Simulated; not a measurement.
# BaTiO3: Sn on a Ti site

All numbers are calculated (PBEsol, no spin polarisation, no spin-orbit coupling; PAW set soft_2, 420 eV, k-mesh 2×2×2 shifted by half a step), not measured.

The relaxed host crystal (Kohn–Sham gap 2.14 eV):

```
CELL_PARAMETERS angstrom
3.94992 0.00000 0.00000
0.00000 2.82845 2.83866
0.00000 -2.82845 2.83866
ATOMIC_POSITIONS crystal
Ba 0.00000 0.00363 0.00363
Ti 0.50000 0.51648 0.51648
O 0.50000 0.98148 0.49032
O 0.50000 0.49032 0.98148
O 0.00000 0.48799 0.48799
```

Supercell of 30 atoms, rows of the matrix [[1,-1,-1],[-1,-1,-1],[0,1,-2]] times the cell vectors; Sn on a Ti site at (0.500, 0.516, 0.516) in fractions of the cell above. Atoms are relaxed at the host's cell. The cell loses 1 of its 6 Ti, so this is a heavily doped crystal.

Task: How does the lattice relax around the defect, and where do the electrons go?

Result: Distances from the Sn atom (Å), by shell of the perfect crystal:

| shell | perfect crystal | relaxed, charge 0 |
| --- | --- | --- |
| 2 O | 1.87 | 2.05 |
| 2 O | 1.98 | 2.04 |
| 2 O | 2.15 | 2.08 |

```tsv
charge	gap of the cell on the mesh (eV)	carriers
0	2.49	none in the bands
```

On this mesh the host's own supercell has a gap of 2.32 eV.

Formation energy of the neutral defect: 4.69 eV, taking atoms from and to the elements' standard states (no corrections for gases), so it belongs to those chemical potentials alone.

Caveats: semilocal functionals make gaps too small, which shifts levels too; small supercell, so energies and levels can be off by tenths of an eV; the atoms kept the symmetry of the start, so a distorted state could lie lower.

Timing: 4 of the runs behind this (inputs of 5 to 30 atoms) took 4.7 to 30 s of wall time each, on 8 threads of Arm Neoverse V2. Among them: PBEsol single point (30 atoms), 5.1 s; PBEsol cell relaxation (5 atoms), 15 s; PBEsol relaxation (30 atoms), 30 s. Launch command: `dft run input.yaml --threads 8 --pin off --max-ram 16384MiB --backend cpu --events-out ev --progress --plain --runs-dir out`. Each time covers all that its run computed. The machines were shared with other jobs. The program was a development build.
